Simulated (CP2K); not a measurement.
## ScS under changes of volume

One of the cells (17.233 Å³/atom); the others are scaled copies at fixed shape and fractional positions:

```
CELL_PARAMETERS angstrom
3.65291 0.00000 0.00000
1.82646 3.16352 0.00000
1.82646 1.05451 2.98259
ATOMIC_POSITIONS crystal
Sc 0.50000 0.50000 0.50000
S 0.00000 0.00000 0.00000
```

```yaml
Program: CP2K 2026.2
Functional: PBE
Potentials_or_basis: POTENTIAL_UZH Sc GTH-PBE-q11, S GTH-PBE-q6; TZVP-MOLOPT-PBE-GTH basis
Density_cutoff: 6123 eV
k_mesh: 9 × 9 × 9
Occupations: fermi-dirac, width 0.05 eV
Spin: no spin polarisation
```

```csv
volume (Å³/atom),energy over the lowest point (meV/atom),pressure (GPa)
16.199,46.94,10.9
16.544,26.85,7.9
16.889,?,?
17.233,3.90,2.9
17.578,0.00,0.8
17.923,0.47,-1.1
18.267,4.88,-2.9
```

Problem. What does the run at 16.889 Å³/atom give?

Solution. Energy over the lowest point 12.65 meV/atom; pressure 5.3 GPa.

Worked out: A Birch-Murnaghan fit of order 3 (a polynomial in V^(-2/3)) to the other rows has its minimum at 17.71 Å³/atom with B0 = V·E''(V) = 101 GPa and B' = 4.1. It gives 12.68 meV/atom at 16.889 Å³/atom, against the run's 12.65, and -dE/dV = 5.3 GPa, against 5.3.

Energies are extrapolated to zero smearing.

Caveats: the basis of atomic orbitals isn't converged, which shifts pressures, moduli and gaps.

Time and hardware: 7 timed runs behind this (PBE single point; inputs of 2 atoms) needed 51 to 68 s of wall time each (median 62 s), on one thread of Intel Xeon Platinum 8488C (Sapphire Rapids). Launch command: `OMP_NUM_THREADS=1 cp2k.psmp -i scs_eos.inp -o scs_eos.out`. The hosts were shared, so the times are rough.
